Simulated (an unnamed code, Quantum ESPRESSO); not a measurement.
Given: the input of a run of Quantum ESPRESSO 7.5 (ASE script) on VSe2. 

File run.py:

```python
import numpy as np
from ase.calculators.espresso import Espresso, EspressoProfile
import spglib
from ase import Atoms
from ase.io import read

atoms = read('VSe2.cif')
cell, pos, num = spglib.standardize_cell((atoms.cell[:], atoms.get_scaled_positions(), atoms.numbers), to_primitive=True, symprec=1e-4)
atoms = Atoms(numbers=num, cell=cell, scaled_positions=pos, pbc=True)
start = {'Se': 0.0, 'V': 2.0}
atoms.set_initial_magnetic_moments([start[e] for e in atoms.get_chemical_symbols()])

input_data = {
    'control': {'calculation': 'scf', 'prefix': 'pwscf', 'outdir': './tmp', 'tprnfor': True, 'tstress': True, 'disk_io': 'nowf'},
    'system': {'ecutwfc': 45.0, 'ecutrho': 360.0, 'nbnd': 22, 'occupations': 'smearing', 'smearing': 'fd', 'degauss': 0.00367493, 'nspin': 2},
    'electrons': {'conv_thr': 6e-10, 'electron_maxstep': 120, 'mixing_beta': 0.3},
}
pseudopotentials = {'V': 'v_pbesol_v1.4.uspp.F.UPF', 'Se': 'se_pbesol_v1.uspp.F.UPF'}
profile = EspressoProfile(command='mpirun -n 2 pw.x -nk 2', pseudo_dir='pseudo')
dft = Espresso(profile=profile, input_data=input_data, pseudopotentials=pseudopotentials, kpts=(9, 9, 5), koffset=(0, 0, 0))
atoms.calc = dft

print(f'energy {atoms.get_potential_energy():.8f} eV')
print('forces (eV/A)')
print(np.round(atoms.get_forces(), 6))
print('stress (eV/A^3, Voigt)')
print(np.round(atoms.get_stress(), 8))
print(f'Fermi level {dft.get_fermi_level():.4f} eV')
```

The input VSe2.cif:

```cif
data_VSe2
_cell_length_a 3.35500000
_cell_length_b 3.35500000
_cell_length_c 6.13400000
_cell_angle_alpha 90.00000000
_cell_angle_beta 90.00000000
_cell_angle_gamma 120.00000000
_space_group_name_H-M_alt 'P-3m1'
_space_group_name_Hall '-P 3 2"'
_space_group_IT_number 164
loop_
_space_group_symop_operation_xyz
'x,y,z'
'-x,-y,-z'
'-y,x-y,z'
'y,-x+y,-z'
'-x+y,-x,z'
'x-y,x,-z'
'y,x,-z'
'-y,-x,z'
'x-y,-y,-z'
'-x+y,y,z'
'-x,-x+y,-z'
'x,x-y,z'
loop_
_atom_site_label
_atom_site_type_symbol
_atom_site_symmetry_multiplicity
_atom_site_Wyckoff_symbol
_atom_site_fract_x
_atom_site_fract_y
_atom_site_fract_z
_atom_site_occupancy
Se1 Se 2 d 0.6666666667 0.3333333333 0.7500000000 1
V1 V 1 a 0.0000000000 0.0000000000 0.0000000000 1
```

Potentials or basis: GBRV 1.5 PBEsol.

The run is started by

```bash
$ OMP_NUM_THREADS=1 python run.py
```

Set up the same calculation for the unnamed code. Potentials or basis there: all-electron LAPW, scalar-relativistic.

As run (cutoffs and basis follow the program's own potentials, and thresholds, step limits or extra output files can differ):

The input input.yaml:

```yaml
crystal:
  lattice:
    - [3.355, 0.0, 0.0]
    - [-1.6775, 2.9055152297, 0.0]
    - [0.0, 0.0, 6.134]
  atoms:
    - { symbol: Se, position: [0.6666666667, 0.3333333333, 0.75] }
    - { symbol: Se, position: [0.3333333333, 0.6666666667, 0.25] }
    - { symbol: V, position: [0.0, 0.0, 0.0], spin: 2.0 }
kpoints:
  mp_grid: { grid: [9, 9, 5] }
scf:
  occupations: { method: fermi_dirac, width: 0.05 }
hamiltonian:
  xc: pbesol
  pseudopotentials: { kind: all_electron, lapw: { basis_error: 0.002 } }
magnetization:
  spin_polarized: true
output:
  forces: true
  stress: true
  eigenvalues: true
```

Potentials or basis: all-electron LAPW, scalar-relativistic.

Launch:

```console
$ dft run input.yaml --threads 4 --pin off --max-ram 12288MiB --backend cpu --events-out ev --progress --plain --runs-dir out
```

Both were run:

|  | Quantum ESPRESSO | unnamed code |
| --- | --- | --- |
| Pressure | -1.7 GPa | -1.6 GPa |
| Largest force | 0.136 eV/Å | 0.133 eV/Å |
| Net moment | 0.61 μB per cell | 0.62 μB per cell |
| Absolute moment | 0.79 μB per cell | 0.79 μB per cell |

Where the unnamed code's input types no cutoff or centring, it takes its own default and a Γ-centred mesh.

The magnetic state is the one that the start led to; the real crystal's order can differ.

Pressure is positive in compression.

Wall-clock times with 3 atoms in the input: PBEsol single point in the unnamed code, 84 s on 4 threads of Intel Xeon at 2.5 GHz (Skylake/Cascade Lake). Time covers all that its run computed. The hosts were shared, so the times are rough. The unnamed code was a development build.
